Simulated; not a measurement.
A plane-wave DFT run (scalar-relativistic PAW potentials unless the input names others): input and command.

```yaml
crystal:
  lattice:
    - [3.6103769529, 0.0, 0.0]
    - [0.0, 4.9988138947, 0.0]
    - [0.0, 0.0, 37.8628839904]
  atoms:
    - { symbol: S, position: [0.25, 0.6371044039, 0.4215684836] }
    - { symbol: S, position: [0.25, 0.2195918928, 0.4215758316] }
    - { symbol: Zr, position: [0.75, 0.4283733812, 0.4629620063] }
    - { symbol: S, position: [0.75, 0.9283717827, 0.4874285909] }
    - { symbol: S, position: [0.25, 0.4283769433, 0.5125714091] }
    - { symbol: Zr, position: [0.25, 0.9283753448, 0.5370379937] }
    - { symbol: S, position: [0.75, 0.1371568332, 0.5784241684] }
    - { symbol: S, position: [0.75, 0.7196443221, 0.5784315164] }
  periodic: [true, true, false]
basis:
  ecutwfc: 420
kpoints:
  mp_grid: { grid: [8, 6, 1] }
hamiltonian:
  xc: pbe
  dispersion: d3bj
scf:
  occupations: { method: gaussian, width: 1.0 }
  max_iter: 100
output:
  forces: true
  eigenvalues: true
  stress: true
```

```bash
dft run input.yaml --threads 2 --pin off --max-ram 5120MiB --backend cpu --events-out ev --progress --plain --runs-dir out
```

Abridged log:
```
band count auto-derived: 50 (N_el = 60.0; filled up to band 30; 38 by the electrons, moments and atoms)
Pseudopotentials: kind: paw
Pseudopotential: S, paw, valence charge 6, recommended cutoff 420 eV (normal)
Pseudopotential: Zr, paw, valence charge 12, recommended cutoff 420 eV (normal)
Functional definition: PBE
Crystal: 8 atoms, lattice volume = 683.334 Å³
Basis set: ecut = 420 eV, 13307 PW (Γ), exchange–correlation on 50×72×512 points (8 copies of the dense FFT grid, shifted against one another)
Bands: 50, of which v1, the nominal top of the filled ones, is band 30 counted from 1 (29 counted from 0)
Symmetry: 4 space group operations
Space group: P21/m (ITA 11), of the structure as read, at distance tolerance 8.8e-5 Å
k-points: 20 of 48
Initial density: superposition of atomic densities (neutral atoms: chi_scale 0, normalization atom), corrected by the library's trained network
Initial wavefunctions: pseudopotential atomic-orbital guess
Functional: x = pbe(κ = 0.804, μ = 0.21951497), c = pbe(β = 0.06672455)
SCF iter   1: F=—  HF=-13792.378178 eV  |F-HF|=—  |Δ(HF+E_count)|=         —  Δρ=2.47e-3  dr2=1.16e-1  ethr=1.77e-3  ⟨swp⟩=12.8  Hψ=7140  notcnv=0
SCF iter   2: F=—  HF=-13792.393826 eV  |F-HF|=—  |Δ(HF+E_count)|=   1.56e-2  Δρ=1.98e-3  dr2=1.38e-1  ethr=1.94e-4  ⟨swp⟩=3.5  Hψ=2248  notcnv=0
SCF iter   3: F=—  HF=-13792.373129 eV  |F-HF|=—  |Δ(HF+E_count)|=   2.07e-2  Δρ=3.93e-4  dr2=2.33e-3  ethr=1.94e-4  ⟨swp⟩=2.3  Hψ=1251  notcnv=0
SCF iter   4: F=—  HF=-13792.373496 eV  |F-HF|=—  |Δ(HF+E_count)|=   3.67e-4  Δρ=1.36e-4  dr2=1.73e-4  ethr=3.89e-6  ⟨swp⟩=3.3  Hψ=1903  notcnv=0
SCF iter   5: F=—  HF=-13792.373476 eV  |F-HF|=—  |Δ(HF+E_count)|=   1.95e-5  Δρ=4.01e-5  dr2=7.54e-6  ethr=2.88e-7  ⟨swp⟩=3.0  Hψ=1863  notcnv=0
SCF iter   6: F=—  HF=-13792.373684 eV  |F-HF|=—  |Δ(HF+E_count)|=   2.08e-4  Δρ=9.37e-6  dr2=7.61e-7  ethr=1.26e-8  ⟨swp⟩=3.0  Hψ=1984  notcnv=0
SCF iter   7: F=-13792.373685 eV  HF=-13792.373685 eV  |F-HF|=1.43e-7  |Δ(HF+E_count)|=   7.60e-7  Δρ=2.30e-6  dr2=3.90e-8  ethr=1.67e-10  ⟨swp⟩=24.1  Hψ=7619  notcnv=0
SCF 1 converged in 7 iterations: F = -13792.373685 eV  dr2 = 3.90e-8
SCF converged after 7 iterations
Free energy (F): -13792.373685 eV
Harris-Foulkes:  -13792.373685 eV  (|F-HF|=1.43e-7)
Internal energy: -13791.740037 eV  (E = F + TS)
E sigma→0 (E₀):  -13792.056861 eV
Entropy (-TS):   -0.633648 eV (-79.206 meV/atom)
Fermi energy:    -5.234959 eV
  E_disp       = -2.431063  (pairwise vdW)
--- Forces (eV/Å), atoms counted from 1 ---
  atom   1  S      0.00000000     0.19006608    -0.05699605
  atom   2  S      0.00000000    -0.19004335    -0.05724785
  atom   3  Zr     0.00000000    -0.00000936     0.05180423
  atom   4  S      0.00000000     0.00001593    -0.07872273
  atom   5  S      0.00000000    -0.00001593     0.07872273
  atom   6  Zr     0.00000000     0.00000936    -0.05180423
  atom   7  S      0.00000000     0.19004335     0.05724785
  atom   8  S      0.00000000    -0.19006608     0.05699605
--- 2D stress c σ (N/m, compression-positive) ---
        0.017297       0.000000       0.000000
        0.000000       2.383482       0.000000
        0.000000       0.000000       0.000000
  P = ½ c Tr σ = 1.2004 N/m
  ° read free of the cell's end (the report's vacuum.weakly_bound_levels)
  °? not known for the slab's own: over its row's bound_up_to_ev there, or no deeper under its free states than its continued_xc_part_ev in size
```

**Question.** Find the fault.

**Answer.** The fault is a smearing of electronvolts (scf.occupations: {"method": "gaussian", "width": 0.02} → {"method": "gaussian", "width": 1.0}, the first being the value of the sound run). Setting it back cures it. The run converged all the same, with an energy at zero smearing 20.80 meV/atom above the reference's, largest force 0.198 eV/Å, gap on the mesh 1.05 eV, so convergence alone doesn't show that an input is right. A reference run on usual settings, whose relaxation ended at this geometry, converged, and the end of its own relaxation has largest force 0.000 eV/Å, gap on the mesh 1.02 eV.

The run took 50 s on 2 threads of Arm Neoverse N1, with other jobs on the host, peak memory 1.1 GiB.